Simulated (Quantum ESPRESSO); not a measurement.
# Mg2Ge (Fm-3m) in Quantum ESPRESSO: reference runs

Reference runs on Mg2Ge: the cell as given and a disturbed copy.

Everything below comes from runs of Quantum ESPRESSO 7.5. Logs are shortened: lines on timing, memory, paths and dates and some standing lists are left out, and cuts for length are marked.

### Step 1. Starting point

Symmetry: Fm-3m, No. 225, cubic system. The conventional cell has a = 6.378 Å, b = 6.378 Å, c = 6.378 Å, α = 90.00°, β = 90.00°, γ = 90.00°. Ge (site symmetry m-3m) is surrounded by 8 Mg at 2.76 Å. Around Mg (site symmetry -43m) lie 4 Ge at 2.76 Å.

### Step 2. Single point, PBE

pw.in reads:

```
&CONTROL
  calculation = 'scf'
  prefix = 'pwscf'
  outdir = './tmp'
  pseudo_dir = './pseudo'
  tprnfor = .true.
  tstress = .true.
  disk_io = 'low'
/
&SYSTEM
  ibrav = 0
  nat = 3
  ntyp = 2
  ecutwfc = 55
  ecutrho = 440
  nbnd = 15
  occupations = 'smearing'
  smearing = 'fd'
  degauss = 0.00367493
/
&ELECTRONS
  conv_thr = 6d-10
  electron_maxstep = 120
  mixing_beta = 0.5
/
ATOMIC_SPECIES
Ge    72.6300 ge_pbe_v1.4.uspp.F.UPF
Mg    24.3050 Mg.pbe-n-kjpaw_psl.0.3.0.UPF
CELL_PARAMETERS angstrom
   0.0000000000    3.1890000000    3.1890000000
   3.1890000000    0.0000000000    3.1890000000
   3.1890000000    3.1890000000    0.0000000000
ATOMIC_POSITIONS crystal
Ge     0.0000000000    0.0000000000    0.0000000000
Mg     0.7500000000    0.7500000000    0.7500000000
Mg     0.2500000000    0.2500000000    0.2500000000
K_POINTS automatic
7 7 7 0 0 0
```

pp_density.in reads:

```
&INPUTPP
  prefix = 'pwscf'
  outdir = './tmp'
  filplot = 'density.dat'
  plot_num = 0
/
&PLOT
  nfile = 1
  filepp(1) = 'density.dat'
  iflag = 3
  output_format = 6
  fileout = 'density.cube'
/
```

pp_potential.in reads:

```
&INPUTPP
  prefix = 'pwscf'
  outdir = './tmp'
  filplot = 'potential.dat'
  plot_num = 11
/
&PLOT
  nfile = 1
  filepp(1) = 'potential.dat'
  iflag = 3
  output_format = 6
  fileout = 'potential.cube'
/
```

Potentials or basis: SSSP 1.3 efficiency PBE.

Started as:

```sh
OMP_NUM_THREADS=1 pw.x -in pw.in > pw.out
OMP_NUM_THREADS=1 pp.x -in pp_density.in > pp_density.out
OMP_NUM_THREADS=1 pp.x -in pp_potential.in > pp_potential.out
```

pw.out:

```text
This program is part of the open-source Quantum ESPRESSO suite
     for quantum simulation of materials; please cite
         "P. Giannozzi et al., J. Phys.:Condens. Matter 21 395502 (2009);
         "P. Giannozzi et al., J. Phys.:Condens. Matter 29 465901 (2017);
         "P. Giannozzi et al., J. Chem. Phys. 152 154105 (2020);
     in publications or presentations arising from this work. More details at

     file Mg.pbe-n-kjpaw_psl.0.3.0.UPF: wavefunction(s)  3S renormalized
     Message from routine setup:
     using ibrav=0 with symmetry is DISCOURAGED, use correct ibrav instead

     G-vector sticks info
     --------------------
     sticks:   dense  smooth     PW     G-vecs:    dense   smooth      PW
     Sum        2221    1099    313                68465    24045    3839

     Using Slab Decomposition

     bravais-lattice index     =            0
     lattice parameter (alat)  =       8.5225  a.u.
     unit-cell volume          =     437.7137 (a.u.)^3
     number of atoms/cell      =            3
     number of atomic types    =            2
     number of electrons       =        18.00
     number of Kohn-Sham states=           15
     kinetic-energy cutoff     =      55.0000  Ry
     charge density cutoff     =     440.0000  Ry
     scf convergence threshold =      6.0E-10
     mixing beta               =       0.5000
     number of iterations used =            8  plain     mixing
     Exchange-correlation= SLA  PW   PBX  PBC
                           (   1   4   3   4   0   0   0)

     celldm(1)=   8.522527  celldm(2)=   0.000000  celldm(3)=   0.000000
     celldm(4)=   0.000000  celldm(5)=   0.000000  celldm(6)=   0.000000

     crystal axes: (cart. coord. in units of alat)
               a(1) = (   0.000000   0.707107   0.707107 )
               a(2) = (   0.707107   0.000000   0.707107 )
               a(3) = (   0.707107   0.707107   0.000000 )

     reciprocal axes: (cart. coord. in units 2 pi/alat)
               b(1) = ( -0.707107  0.707107  0.707107 )
               b(2) = (  0.707107 -0.707107  0.707107 )
               b(3) = (  0.707107  0.707107 -0.707107 )

     PseudoPot. # 1 for Ge read from file:
     ge_pbe_v1.4.uspp.F.UPF
     Pseudo is Ultrasoft + core correction, Zval = 14.0
     Generated by new atomic code, or converted to UPF format
     Using radial grid of  873 points,  6 beta functions with:
                l(1) =   0
                l(2) =   0
                l(3) =   1
                l(4) =   1
                l(5) =   2
                l(6) =   2
     Q(r) pseudized with  8 coefficients,  rinner =    1.400   1.400   1.400
                                                       1.400   1.400

     PseudoPot. # 2 for Mg read from file:
     Mg.pbe-n-kjpaw_psl.0.3.0.UPF
     Pseudo is Projector augmented-wave + core cor, Zval =  2.0
     Generated using "atomic" code by A. Dal Corso  v.5.0.99 svn rev. 10869
     Shape of augmentation charge: PSQ
     Using radial grid of 1129 points,  4 beta functions with:
                l(1) =   0
                l(2) =   0
                l(3) =   1
                l(4) =   1
     Q(r) pseudized with 0 coefficients

     atomic species   valence    mass     pseudopotential
     Ge               14.00    72.63000     Ge( 1.00)
     Mg                2.00    24.30500     Mg( 1.00)

     48 Sym. Ops., with inversion, found

   Cartesian axes

     site n.     atom                  positions (alat units)
         1        Ge     tau(   1) = (   0.0000000   0.0000000   0.0000000  )
         2        Mg     tau(   2) = (   1.0606602   1.0606602   1.0606602  )
         3        Mg     tau(   3) = (   0.3535534   0.3535534   0.3535534  )

     number of k points=    20  Fermi-Dirac smearing, width (Ry)=  0.0037
                       cart. coord. in units 2pi/alat
        k(    1) = (   0.0000000   0.0000000   0.0000000), wk =   0.0058309
        k(    2) = (   0.1010153   0.1010153  -0.1010153), wk =   0.0466472
        k(    3) = (   0.2020305   0.2020305  -0.2020305), wk =   0.0466472
        k(    4) = (   0.3030458   0.3030458  -0.3030458), wk =   0.0466472
        k(    5) = (   0.2020305  -0.0000000   0.0000000), wk =   0.0349854
        k(    6) = (   0.3030458   0.1010153  -0.1010153), wk =   0.1399417
[... 12 lines left out ...]
        k(   19) = (  -0.1010153  -0.5050763   0.7071068), wk =   0.1399417
        k(   20) = (   0.0000000  -0.4040610   0.6060915), wk =   0.1399417

     Dense  grid:    68465 G-vectors     FFT dimensions: (  60,  60,  60)

     Smooth grid:    24045 G-vectors     FFT dimensions: (  45,  45,  45)

     Initial potential from superposition of free atoms

     starting charge      17.9973, renormalised to      18.0000
     Starting wfcs are   17 randomized atomic wfcs

     Self-consistent Calculation

     iteration #  1     ecut=    55.00 Ry     beta= 0.50
     Davidson diagonalization with overlap
     ethr =  1.00E-02,  avg # of iterations =  4.1

     Threshold (ethr) on eigenvalues was too large:
     Diagonalizing with lowered threshold

     Davidson diagonalization with overlap
     ethr =  6.31E-04,  avg # of iterations =  1.0

     total energy              =    -280.92899156 Ry
     estimated scf accuracy    <       0.11222937 Ry

     iteration #  2     ecut=    55.00 Ry     beta= 0.50
     Davidson diagonalization with overlap
     ethr =  6.23E-04,  avg # of iterations =  2.0
[... 29 lines left out ...]
     total energy              =    -280.94548163 Ry
     estimated scf accuracy    <       0.00000005 Ry

     iteration #  7     ecut=    55.00 Ry     beta= 0.50
     Davidson diagonalization with overlap
     ethr =  2.60E-10,  avg # of iterations =  3.4

     End of self-consistent calculation

          k = 0.0000 0.0000 0.0000 (  2975 PWs)   bands (ev):

   -18.2268 -18.2268 -18.2268 -18.2097 -18.2097  -4.3197   5.4454   5.4454
     5.4454   6.5028   8.2688   8.2688   8.2688  11.5853  12.5325

          k = 0.1010 0.1010-0.1010 (  3014 PWs)   bands (ev):

   -18.2267 -18.2265 -18.2265 -18.2097 -18.2097  -4.1502   3.8549   5.2480
     5.2480   7.1039   8.6061   8.6061   8.9308  10.6623  10.6623

          k = 0.2020 0.2020-0.2020 (  2995 PWs)   bands (ev):
[... 61 lines left out ...]
   -18.2279 -18.2246 -18.2246 -18.2104 -18.2086  -2.7541   1.1110   3.4911
     3.4911   5.7271   6.0684  12.8245  12.8245  13.7132  13.9251

          k =-0.0000-0.6061 0.6061 (  3016 PWs)   bands (ev):

   -18.2277 -18.2247 -18.2246 -18.2103 -18.2087  -2.6078   1.0497   2.6502
     3.5410   5.8705   7.0286  12.4744  12.5201  12.9035  13.0546

          k = 0.4041 0.2020 0.0000 (  3009 PWs)   bands (ev):

   -18.2270 -18.2256 -18.2254 -18.2099 -18.2092  -3.3150   1.9192   3.1601
     4.2203   7.7574   7.9083   8.6945  10.8244  11.1858  13.8966

          k =-0.2020-0.4041 0.6061 (  3027 PWs)   bands (ev):

   -18.2265 -18.2258 -18.2250 -18.2098 -18.2092  -2.8777   1.2203   2.6238
     3.7936   7.7074   8.1128   9.5996  10.7545  11.8901  12.8913

          k =-0.1010-0.5051 0.7071 (  3027 PWs)   bands (ev):

   -18.2273 -18.2252 -18.2246 -18.2101 -18.2089  -2.7045   1.2872   2.6430
     3.1161   6.9283   7.4276  10.2142  12.2189  12.9309  13.5597

          k = 0.0000-0.4041 0.6061 (  3028 PWs)   bands (ev):

   -18.2266 -18.2258 -18.2246 -18.2099 -18.2090  -2.6285   1.6104   1.7720
     3.1734   7.3954   9.1220   9.7557   9.9746  12.9387  13.0450

     the Fermi energy is     5.5702 ev

!    total energy              =    -280.94548165 Ry
     estimated scf accuracy    <          4.6E-10 Ry
     smearing contrib. (-TS)   =      -0.00005202 Ry
     internal energy E=F+TS    =    -280.94542962 Ry

     The total energy is F=E-TS. E is the sum of the following terms:
     one-electron contribution =    -169.24735743 Ry
     hartree contribution      =      98.25663980 Ry
     xc contribution           =     -61.59059804 Ry
     ewald contribution        =     -85.77736538 Ry
     one-center paw contrib.   =     -62.58674857 Ry

     convergence has been achieved in   7 iterations

     Forces acting on atoms (cartesian axes, Ry/au):

     atom    1 type  1   force =    -0.00000000    0.00000000    0.00000000
     atom    2 type  2   force =     0.00000000    0.00000000   -0.00000000
     atom    3 type  2   force =    -0.00000000   -0.00000000    0.00000000

     Total force =     0.000000     Total SCF correction =     0.000000

     Computing stress (Cartesian axis) and pressure

          total   stress  (Ry/bohr**3)                   (kbar)     P=        8.45
   0.00005744  -0.00000000   0.00000000            8.45       -0.00        0.00
  -0.00000000   0.00005744  -0.00000000           -0.00        8.45       -0.00
   0.00000000  -0.00000000   0.00005744            0.00       -0.00        8.45

=------------------------------------------------------------------------------=
   JOB DONE.
=------------------------------------------------------------------------------=
```

pp_density.out:

```text
This program is part of the open-source Quantum ESPRESSO suite
     for quantum simulation of materials; please cite
         "P. Giannozzi et al., J. Phys.:Condens. Matter 21 395502 (2009);
         "P. Giannozzi et al., J. Phys.:Condens. Matter 29 465901 (2017);
         "P. Giannozzi et al., J. Chem. Phys. 152 154105 (2020);
     in publications or presentations arising from this work. More details at

     file Mg.pbe-n-kjpaw_psl.0.3.0.UPF: wavefunction(s)  3S renormalized

     IMPORTANT: XC functional enforced from input :
     Exchange-correlation= PBE
                           (   1   4   3   4   0   0   0)
     Any further DFT definition will be discarded
     Please, verify this is what you really want

     G-vector sticks info
     --------------------
     sticks:   dense  smooth     PW     G-vecs:    dense   smooth      PW
     Sum        2221    1099    313                68465    24045    3839

     Using Slab Decomposition

     Calling punch_plot, plot_num =   0
     Writing data to file  density.dat
     Reading data from file  density.dat

     Writing data to be plotted to file density.cube
     Plot Type: 3D                     Output format: Gaussian cube

=------------------------------------------------------------------------------=
   JOB DONE.
=------------------------------------------------------------------------------=
```

pp_potential.out:

```text
This program is part of the open-source Quantum ESPRESSO suite
     for quantum simulation of materials; please cite
         "P. Giannozzi et al., J. Phys.:Condens. Matter 21 395502 (2009);
         "P. Giannozzi et al., J. Phys.:Condens. Matter 29 465901 (2017);
         "P. Giannozzi et al., J. Chem. Phys. 152 154105 (2020);
     in publications or presentations arising from this work. More details at

     file Mg.pbe-n-kjpaw_psl.0.3.0.UPF: wavefunction(s)  3S renormalized

     IMPORTANT: XC functional enforced from input :
     Exchange-correlation= PBE
                           (   1   4   3   4   0   0   0)
     Any further DFT definition will be discarded
     Please, verify this is what you really want

     G-vector sticks info
     --------------------
     sticks:   dense  smooth     PW     G-vecs:    dense   smooth      PW
     Sum        2221    1099    313                68465    24045    3839

     Using Slab Decomposition

     Calling punch_plot, plot_num =  11
     Writing data to file  potential.dat
     Reading data from file  potential.dat

     Writing data to be plotted to file potential.cube
     Plot Type: 3D                     Output format: Gaussian cube

=------------------------------------------------------------------------------=
   JOB DONE.
=------------------------------------------------------------------------------=
```

Run time: 28 s. Hardware: 1 thread of Arm Neoverse V1, shared host; peak memory 0.28 GiB.

Results:

* Free energy: -3822.4580 eV
* Pressure: 0.8 GPa
* Band gap on the k mesh: 0.28 eV, indirect (least direct gap 1.06 eV)

Caveat: an odd mesh through Γ misses points on the zone boundary, where band edges often lie. PBE gaps usually lie below the measured ones, often by a third to a half.

### Step 3. Single point, PBE (atoms moved at random, drawn with an rms of 0.05 Å)

Changes to pw.in since step 2:

```diff
@@ -7,3 +7,3 @@
   tstress = .true.
-  disk_io = 'low'
+  disk_io = 'nowf'
 /
@@ -33,5 +33,5 @@
 ATOMIC_POSITIONS crystal
-Ge     0.0000000000    0.0000000000    0.0000000000
-Mg     0.7500000000    0.7500000000    0.7500000000
-Mg     0.2500000000    0.2500000000    0.2500000000
+Ge    -0.0077970000   -0.0009860000    0.0084990000
+Mg     0.7473550000    0.7557760000    0.7438750000
+Mg     0.2482200000    0.2506360000    0.2504660000
 K_POINTS automatic
```

Potentials or basis: SSSP 1.3 efficiency PBE.

Started as:

```sh
OMP_NUM_THREADS=1 pw.x -in pw.in > pw.out
```

pw.out:

```text
This program is part of the open-source Quantum ESPRESSO suite
     for quantum simulation of materials; please cite
         "P. Giannozzi et al., J. Phys.:Condens. Matter 21 395502 (2009);
         "P. Giannozzi et al., J. Phys.:Condens. Matter 29 465901 (2017);
         "P. Giannozzi et al., J. Chem. Phys. 152 154105 (2020);
     in publications or presentations arising from this work. More details at

     file Mg.pbe-n-kjpaw_psl.0.3.0.UPF: wavefunction(s)  3S renormalized

     G-vector sticks info
     --------------------
     sticks:   dense  smooth     PW     G-vecs:    dense   smooth      PW
     Sum        2221    1099    313                68465    24045    3839

     Using Slab Decomposition

     bravais-lattice index     =            0
     lattice parameter (alat)  =       8.5225  a.u.
     unit-cell volume          =     437.7137 (a.u.)^3
     number of atoms/cell      =            3
[... 89 lines left out ...]
     estimated scf accuracy    <       0.11244844 Ry
[... 36 lines left out ...]
     iteration #  7     ecut=    55.00 Ry     beta= 0.50
     Davidson diagonalization with overlap
     ethr =  3.42E-10,  avg # of iterations =  3.2

     End of self-consistent calculation

     Number of k-points >= 100: set verbosity='high' to print the bands.

     the Fermi energy is     5.5703 ev

!    total energy              =    -280.94505169 Ry
     estimated scf accuracy    <          1.9E-10 Ry
     smearing contrib. (-TS)   =      -0.00005306 Ry
     internal energy E=F+TS    =    -280.94499863 Ry

     The total energy is F=E-TS. E is the sum of the following terms:
     one-electron contribution =    -169.25371080 Ry
     hartree contribution      =      98.25981478 Ry
     xc contribution           =     -61.59093452 Ry
     ewald contribution        =     -85.77325436 Ry
     one-center paw contrib.   =     -62.58691372 Ry

     convergence has been achieved in   7 iterations

     Forces acting on atoms (cartesian axes, Ry/au):

     atom    1 type  1   force =    -0.00471311   -0.00368563    0.00621986
     atom    2 type  2   force =     0.00308190    0.00473851   -0.00477910
     atom    3 type  2   force =     0.00163121   -0.00105288   -0.00144075

     Total force =     0.011624     Total SCF correction =     0.000015

     Computing stress (Cartesian axis) and pressure

          total   stress  (Ry/bohr**3)                   (kbar)     P=        8.91
   0.00006034   0.00000506  -0.00000873            8.88        0.74       -1.28
   0.00000506   0.00006118  -0.00000306            0.74        9.00       -0.45
  -0.00000873  -0.00000306   0.00006011           -1.28       -0.45        8.84

=------------------------------------------------------------------------------=
   JOB DONE.
=------------------------------------------------------------------------------=
```

Wall time 2.6 min (1 thread of Arm Neoverse V1, shared host); peak memory 0.38 GiB.

Results:

| Item | Value |
| --- | --- |
| Free energy | -3822.4522 eV |
| Pressure | 0.9 GPa |
| Largest force | 0.222 eV/Å |
| Band gap on the k mesh | 0.26 eV, indirect (least direct gap 1.03 eV) |

Forces in eV/Å, atoms in the order of the input:
```
Ge  -0.121 -0.095  0.160
Mg   0.079  0.122 -0.123
Mg   0.042 -0.027 -0.037
```

Levels at points of the mesh, in eV from the valence-band top:
| k point | band 6 | band 7 | band 8 | band 9 | band 10 | band 11 | band 12 | band 13 |
| --- | --- | --- | --- | --- | --- | --- | --- | --- |
| (0.00, 0.00, 0.00) | -9.79 | -0.06 | -0.02 | 0.00 | 1.03 | 2.80 | 2.80 | 2.80 |

Caveat: an odd mesh through Γ misses points on the zone boundary, where band edges often lie.
